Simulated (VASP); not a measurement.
# HfH2 (I4/mmm) in VASP: further runs, part 2 of 3

VASP 6.6.1. Earlier steps stand in the parts before.

**4. Single point, PBEsol**

INCAR

```
PREC = Accurate
ENCUT = 460
EDIFF = 1E-6
ISMEAR = 1
SIGMA = 0.2
LREAL = False
LASPH = True
NELM = 100
ALGO = Normal
ISIF = 2
LWAVE = False
LCHARG = False
GGA = PS
NBANDS = 13
ADDGRID = False
```

KPOINTS

```
Automatic mesh
0
Gamma
  14 14 14
```

POSCAR

```
HfH2
1.0
   -1.7390000000      1.7390000000      2.1805000000
    1.7390000000     -1.7390000000      2.1805000000
    1.7390000000      1.7390000000     -2.1805000000
Hf H
1 2
Direct
    0.0000000000      0.0000000000      0.0000000000
    0.2500000000      0.7500000000      0.5000000000
    0.7500000000      0.2500000000      0.5000000000
```

Potentials or basis: VASP PAW PBE potentials, release 64 (Hf_pv, H_s).

On the command line:

```
$ cat potpaw_PBE.64/Hf_pv/POTCAR potpaw_PBE.64/H_s/POTCAR > POTCAR
$ mpirun -np 1 vasp_std > vasp.out
```

OUTCAR:

```text
PREC = Accurate
   ENCUT = 460
   EDIFF = 1E-6
   ISMEAR = 1
   LREAL = False
   LASPH = True
   NELM = 100
   ISIF = 2
   GGA = PS

 Found    244 irreducible k-points:

 Following reciprocal coordinates:
            Coordinates               Weight
  0.000000  0.000000  0.000000      1.000000
  0.071429  0.000000 -0.000000      8.000000
  0.142857  0.000000 -0.000000      8.000000
  0.214286  0.000000 -0.000000      8.000000
  0.285714  0.000000  0.000000      8.000000
  0.357143  0.000000 -0.000000      8.000000
   k-points           NKPTS =    244   k-points in BZ     NKDIM =    244   number of bands    NBANDS=     13
   number of dos      NEDOS =    301   number of ions     NIONS =      3
   total plane-waves  NPLWV =  13824
   dimension x,y,z NGX =    24 NGY =   24 NGZ =   24
   dimension x,y,z NGXF=    48 NGYF=   48 NGZF=   48
   ions per type =               1   2
   NGX,Y,Z   is equivalent  to a cutoff of  12.14, 12.14, 12.14 a.u.
   NGXF,Y,Z  is equivalent  to a cutoff of  24.28, 24.28, 24.28 a.u.
 SYSTEM =  unknown system
   PREC   = accura    normal or accurate (medium, high low for compatibility)
   ISTART =      0    job   : 0-new  1-cont  2-samecut
   ICHARG =      2    charge: 1-file 2-atom 10-const
   ISPIN  =      1    spin polarized calculation?
   LNONCOLLINEAR =      F non collinear calculations
   LSORBIT =      F    spin-orbit coupling
   LASPH  =      T    aspherical Exc in radial PAW
   ENCUT  =  460.0 eV  33.81 Ry    5.81 a.u.   5.75  5.75  5.75*2*pi/ulx,y,z
   NELM   =    100;   NELMIN=  2; NELMDL= -5     # of ELM steps
   EDIFF  = 0.1E-05   stopping-criterion for ELM
   LREAL  =      F    real-space projection
   EDIFFG = 0.1E-04   stopping-criterion for IOM
   NSW    =      0    number of steps for IOM
   IBRION =     -1    ionic relax: 0-MD 1-quasi-New 2-CG
   NFREE  =      0    steps in history (QN), initial steepest desc. (CG)
   ISIF   =      2    stress and relaxation
   ISYM   =      2    0-nonsym 1-usesym 2-fastsym
   POTIM  = 0.5000    time-step for ionic-motion
   TEBEG  =    0.0;   TEEND  =   0.0 temperature during run
   PSTRESS=    0.0 pullay stress
   NELECT =      12.0000    total number of electrons
   NUPDOWN=      -1.0000    fix difference up-down
   EMIN   =  10.00;   EMAX   =-10.00  energy-range for DOS
   EFERMI =   0.00;   METHOD = LEGACY
   ISMEAR =     1;   SIGMA  =   0.20  broadening in eV -4-tet -1-fermi 0-gaus
   EFERMI_NEDOS =   21; number of points for ismear=-14 and -15
   IALGO  =     38    algorithm
   IMIX   =      4    mixing-type and parameters
     AMIX     =   0.40;   BMIX     =  1.00
     AMIX_MAG =   1.60;   BMIX_MAG =  1.00
  volume/ion in A,a.u.               =       8.79        59.33
  Fermi-wavevector in a.u.,A,eV,Ry     =   1.259109  2.379372 21.570088  1.585357
  Thomas-Fermi vector in A             =   2.392686
   LORBIT       =      0    0 simple, 1 ext, 2 COOP (PROOUT), +10 PAW based schemes
   GGA     = PS    functional components
   LHFCALC =     F    Hartree Fock is set to
   AEXX    =    0.0000 exact exchange contribution
   IVDW    =     0    specifies the selected vdW correction
   LEPSILON=     F    determine dielectric tensor
   LRPA    =     F    only Hartree local field effects (RPA)
 non-spin polarized calculation
 Methfessel and Paxton  Order N= 1 SIGMA  =   0.20
  energy-cutoff  :      460.00
  volume of cell :       26.38
 maximum number of plane-waves:       603
   NGX = 11   NGY = 11   NGZ = 11

 number of electron      11.9999999 magnetization

 Free energy of the ion-electron system (eV)
  ---------------------------------------------------
  ext. energy  EPLUGINS =         0.00000000
  ---------------------------------------------------
  free energy    TOTEN  =       -18.83917831 eV

  energy without entropy =      -18.84051462  energy(sigma->0) =      -18.83962375

 E-fermi :   5.2368     XC(G=0): -11.5317

 val. band max:        5.2258497980   @ k =   0.0714   0.0714  -0.0000
 cond. band min:       5.2798671750   @ k =  -0.0714   0.4286   0.0714
 fundamental gap:      0.0540173770
 Fermi energy:         5.2367995381

 k-point     1 :       0.0000    0.0000    0.0000
  band No.  band energies     occupation
      1     -25.7041      2.00000
      2     -25.7041      2.00000
      3     -25.6467      2.00000
      4      -6.0358      2.00000
      5       3.9796      2.00000
      6       4.7465      2.00287
      7       4.7465      2.00287
      8       5.5306     -0.05800
      9       7.0745     -0.00000
     10       8.4118     -0.00000
     11      16.6097      0.00000
     12      17.0544      0.00000
     13      17.0544      0.00000

 k-point     2 :       0.0714    0.0000   -0.0000
  band No.  band energies     occupation
      1     -25.7254      2.00000
      2     -25.7098      2.00000
      3     -25.6569      2.00000
      4      -5.8946      2.00000
      5       3.0063      2.00000
      6       4.8108      2.01028
      7       5.2000      1.30529
      8       6.2874     -0.00000
      9       7.0312     -0.00000
     10       8.3105     -0.00000
     11      15.6519      0.00000
     12      17.3561      0.00000
     13      17.6607      0.00000

 k-point     3 :       0.1429    0.0000   -0.0000
  band No.  band energies     occupation
      1     -25.7999      2.00000
      2     -25.7259      2.00000
      3     -25.6697      2.00000
      4      -5.4907      2.00000
      5       1.8618      2.00000
      6       4.9383      2.05595
      7       5.4811     -0.07091
      8       7.0074     -0.00000
      9       7.6928     -0.00000
     10       8.1988     -0.00000
     11      14.5138      0.00000
     12      17.6574      0.00000
     13      18.2082      0.00000

 k-point     4 :       0.2143    0.0000   -0.0000
  band No.  band energies     occupation
      1     -25.9140      2.00000
      2     -25.7491      2.00000
      3     -25.6790      2.00000
      4      -4.8861      2.00000
      5       0.9315      2.00000
      6       4.9604      2.06482
      7       5.7634     -0.00125
      8       7.2524     -0.00000
      9       7.8158     -0.00000
     10       9.3890      0.00000
     11      13.7053      0.00000
     12      17.2931      0.00000
     13      17.7535      0.00000

 k-point     5 :       0.2857    0.0000    0.0000
  band No.  band energies     occupation
      1     -26.0396      2.00000
      2     -25.7746      2.00000
      3     -25.6872      2.00000
      4      -4.1963      2.00000
      5       0.2870      2.00000
      6       4.8143      2.01093
      7       5.9179     -0.00002
      8       7.8831     -0.00000
      9       7.9363     -0.00000
     10      10.2257      0.00000
     11      13.6725      0.00000
     12      15.3447      0.00000
     13      17.6887      0.00000

 k-point     6 :       0.3571    0.0000   -0.0000
  band No.  band energies     occupation
      1     -26.1504      2.00000
      2     -25.7975      2.00000
      3     -25.6941      2.00000
      4      -3.5961      2.00000
      5      -0.0150      2.00000
      6       4.6141      2.00010
      7       5.8928     -0.00004
      8       8.3592     -0.00000
      9       8.7650     -0.00000
     10      10.1840      0.00000
     11      13.0555      0.00000
     12      15.2702      0.00000
     13      17.6849      0.00000

 [... further k-points ...]

------------------------ aborting loop because EDIFF is reached ----------------------------------------

  FORCE on cell =-STRESS in cart. coord.  units (eV):
  Direction    XX          YY          ZZ          XY          YZ          ZX
  --------------------------------------------------------------------------------------
  -------------------------------------------------------------------------------------
  Total       -0.8526864     -0.8526864     -1.0718816      0.0000000     -0.0000000     -0.0000000
  in kB      -51.7946215    -51.7946215    -65.1091710      0.0000000     -0.0000000     -0.0000000
  external PRESSURE =     -56.2328047 kB  Pullay stress =       0.0000000 kB

 VOLUME and BASIS-vectors are now :
 -----------------------------------------------------------------------------
  energy-cutoff  :      460.00
  volume of cell :       26.38
      direct lattice vectors                 reciprocal lattice vectors
    -1.739000000  1.739000000  2.180500000     0.000000000  0.287521564  0.229305205
     1.739000000 -1.739000000  2.180500000     0.287521564  0.000000000  0.229305205
     1.739000000  1.739000000 -2.180500000     0.287521564  0.287521564  0.000000000

 POSITION                                       TOTAL-FORCE (eV/Angst)
 -----------------------------------------------------------------------------------
      0.00000      0.00000      0.00000        -0.000000      0.000000      0.000000
      1.73900     -0.00000      1.09025         0.000000      0.000000      0.000000
     -0.00000      1.73900      1.09025        -0.000000     -0.000000     -0.000000
 -----------------------------------------------------------------------------------
    total drift:                                0.000000      0.000000      0.000000

  FREE ENERGIE OF THE ION-ELECTRON SYSTEM (eV)
  ---------------------------------------------------
  free  energy   TOTEN  =       -18.8391783129 eV

  energy  without entropy=      -18.8405146211  energy(sigma->0) =      -18.83962375
```

stdout:

```text
POSCAR found type information on POSCAR HfH
 POSCAR found :  2 types and       3 ions
 scaLAPACK will be used
 -----------------------------------------------------------------------------
|                                                                             |
|                                                                             |
|     You enforced a specific xc type in the INCAR file but a different       |
|     I HOPE YOU KNOW WHAT YOU ARE DOING!                                     |
|                                                                             |
 -----------------------------------------------------------------------------

 LDA part: xc-table for (Slater+PW92), standard interpolation
 POSCAR, INCAR and KPOINTS ok, starting setup
 FFT: planning ... GRIDC
 FFT: planning ... GRID_SOFT
 FFT: planning ... GRID
 WAVECAR not read
 entering main loop
```

Run time: 18 s. Hardware: 1 thread of Intel Xeon 6975P-C (Granite Rapids), shared host; peak memory 0.19 GiB.

These settings aren't checked as converged: the numbers below hold their error.

What came out:

```
Free energy            : -18.8392 eV
Pressure               : -5.6 GPa
Band gap on the k mesh : none (metal or under the smearing width)
```

Caveat: the PAW data sets were made with another functional, which shifts forces and pressure a little.

**5. Single point, PBEsol**

INCAR, as its differences from that of step 4:

```diff
@@ -4,3 +4,3 @@
 ISMEAR = 1
-SIGMA = 0.2
+SIGMA = 0.1
 LREAL = False
```

KPOINTS is that of step 4.

POSCAR is that of step 4.

On the command line:

```
$ cat potpaw_PBE.64/Hf_pv/POTCAR potpaw_PBE.64/H_s/POTCAR > POTCAR
$ mpirun -np 1 vasp_std > vasp.out
```

It took 18 s on 1 thread of Intel Xeon 6975P-C (Granite Rapids), shared host; peak memory 0.19 GiB.

The run converged, but some of its settings lie outside the range that counts as converged, so its numbers aren't taken as properties of the crystal.

What came out:

- Free energy: -18.8396 eV
- Pressure: -5.6 GPa
- Band gap on the k mesh: none (metal or under the smearing width)

Caveat: the PAW data sets were made with another functional, which shifts forces and pressure a little.

(Part 2 of 3 ends here.)
